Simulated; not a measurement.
# Elastic constants of YHg (Pm-3m), step by step

```xyz
2
Lattice="3.7051 0.0000 0.0000 0.0000 3.7051 0.0000 0.0000 0.0000 3.7051" Properties=species:S:1:pos:R:3 pbc="T T T"
Y     1.8526    1.8526    1.8526
Hg    0.0000    0.0000    0.0000
```

Conventional cell: a = 3.705 Å, b = 3.705 Å, c = 3.705 Å, α = 90.00°, β = 90.00°, γ = 90.00°. Around Y (atom 1) lie 8 Hg at 3.21 Å. Around Hg (atom 2) lie 8 Y at 3.21 Å.

Computed, not measured; unless marked otherwise by r²SCAN, all-electron LAPW, scalar-relativistic. k mesh 14×14×14, strains of ±0.003, Fermi-Dirac smearing of 0.080 eV, basis error target 1 meV/atom. The cell was relaxed by PAW under this functional.

The cell is cubic and carries a residual pressure of -0.04 GPa at this level. Each strain component that symmetry leaves independent is applied at ±0.003 and ±0.006, the ions relax wherever a strain frees them, and the stress (tension positive, GPa) is read. Shears are engineering strains, γ = 2ε.

| strain | size | σxx | σyy | σzz | σyz | σxz | σxy |
| --- | --- | --- | --- | --- | --- | --- | --- |
| xx | -0.006 | -0.5809 | -0.3163 | -0.3163 | 0.0000 | 0.0000 | 0.0000 |
| xx | -0.003 | -0.2685 | -0.1372 | -0.1372 | 0.0000 | 0.0000 | 0.0000 |
| xx | +0.003 | 0.3416 | 0.2124 | 0.2124 | 0.0000 | 0.0000 | 0.0000 |
| xx | +0.006 | 0.6392 | 0.3831 | 0.3831 | 0.0000 | 0.0000 | 0.0000 |
| yz | -0.006 | 0.0365 | 0.0364 | 0.0364 | -0.2417 | 0.0000 | 0.0000 |
| yz | -0.003 | 0.0384 | 0.0384 | 0.0384 | -0.1208 | 0.0000 | 0.0000 |
| yz | +0.003 | 0.0384 | 0.0384 | 0.0384 | 0.1208 | 0.0000 | 0.0000 |
| yz | +0.006 | 0.0365 | 0.0364 | 0.0364 | 0.2417 | 0.0000 | 0.0000 |

The slope is [8(σ(+δ) − σ(−δ)) − (σ(+2δ) − σ(−2δ))]/(12δ), and the program imposes the crystal's symmetry on the matrix.

Problem. What are the independent elastic constants?

Solution. C11 = 101.7, C12 = 58.3, C44 = 40.3 GPa.

Problem. Do they meet the Born conditions?

Solution. C11 − C12 = 43.4, C11 + 2C12 = 218.2 and C44 = 40.3 GPa must all be positive, so the crystal is elastically stable; that says nothing yet of its phonons.

Problem. What moduli does a random aggregate of grains have?

Solution. B = (C11 + 2C12)/3 = 72.7 GPa. G_V = (C11 − C12 + 3C44)/5 = 32.9 and G_R = 5(C11 − C12)C44/(4C44 + 3(C11 − C12)) = 30.0, so G_H = 31.4 GPa. Then E = 9BG/(3B + G) = 82.4 GPa, ν = (3B − 2G)/(6B + 2G) = 0.311 and B/G = 2.31, on the ductile side of Pugh's 1.75 (a rule of thumb).

Problem. With the density of 9.451 g/cm³, how fast does sound travel, and what Debye temperature follows?

Solution. 

```csv
direction,slow (m/s),middle (m/s),fast (m/s)
[100],2065,2065,3280
[110],1516,2065,3567
[111],1718,1718,3658
```

The mean of v⁻³ over directions and branches gives v_m = 2027 m/s and θ_D = (ħ/k_B) v_m (6π²n)^(1/3) = 205 K, n being atoms per volume. Young's modulus spans 59 to 102 GPa over directions, and the universal anisotropy index is 0.47.

Problem. How far do the constants move if PAW replaces LAPW in the same cell?

Solution. 

```
constant  LAPW (GPa)  PAW (GPa)  difference
     C11       101.7      101.7         0.0
     C12        58.3       58.4         0.1
     C44        40.3       40.3         0.0
```

Problem. How far do the constants move if all-electron PAW (datasets made for the crystal) replaces LAPW in the same cell?

Solution. 

```json
{"constant": "C11", "LAPW (GPa)": "101.7", "all-electron PAW (datasets made for the crystal) (GPa)": "101.7", "difference": "0.0"}
{"constant": "C12", "LAPW (GPa)": "58.3", "all-electron PAW (datasets made for the crystal) (GPa)": "58.3", "difference": "0.0"}
{"constant": "C44", "LAPW (GPa)": "40.3", "all-electron PAW (datasets made for the crystal) (GPa)": "40.2", "difference": "-0.1"}
```

Limits of these numbers: responses of metals move with mesh and smearing; no spin-orbit coupling on heavy atoms; the frozen-core PAW files of the compared runs were fitted under PBE, their cores solved anew for this functional.

Cost: 3 timed runs behind this (r2SCAN elastic-constant; inputs of 2 atoms) took 7.3 to 23 min of wall time each, on one thread of Arm Neoverse V1. Launch command: `dft run input.yaml --threads 1 --pin off --max-ram 2560MiB --backend cpu --events-out ev --progress --plain --runs-dir out`. The hosts were shared, so the times are rough. The program was a development build.
